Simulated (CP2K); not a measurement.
TiRh:

```
CELL_PARAMETERS angstrom
2.98800 0.00000 0.00000
0.00000 2.98800 0.00000
0.00000 0.00000 3.35000
ATOMIC_POSITIONS crystal
Rh 0.00000 0.00000 0.00000
Ti 0.50000 0.50000 0.50000
```

Base run:

```yaml
Program: CP2K 2026.2
Functional: OLYP
Potentials_or_basis: POTENTIAL_UZH Rh GTH-PBE-q17, Ti GTH-PBE-q12; TZVP-MOLOPT-PBE-GTH basis
Density_cutoff: 9184 eV
k_mesh: 9 × 9 × 8
Occupations: fermi-dirac, width 0.05 eV
Spin: no spin polarisation
```

Its results: band gap on the k mesh none (metal or under the smearing width); pressure -0.4 GPa.

The run is repeated on the same cell with these changes: functional from OLYP to LDA. What comes out?

Band gap on the k mesh none (metal or under the smearing width); pressure -10.6 GPa.

LDA binds more tightly than OLYP, so the same cell stands under less pressure.

Caveats: the potentials were made for another functional, which shifts forces and pressure; the basis of atomic orbitals isn't converged, which shifts pressures, moduli and gaps.

Wall times with 2 atoms in the input: OLYP single point, 1.7 min; LDA band structure, 1.7 min. They ran on one thread of Arm Neoverse V2. Launch command of the longer: `OMP_NUM_THREADS=1 cp2k.psmp -i tirh_bands.inp -o tirh_bands.out`. This isn't a like-for-like benchmark. The hosts were shared, so the times are rough.
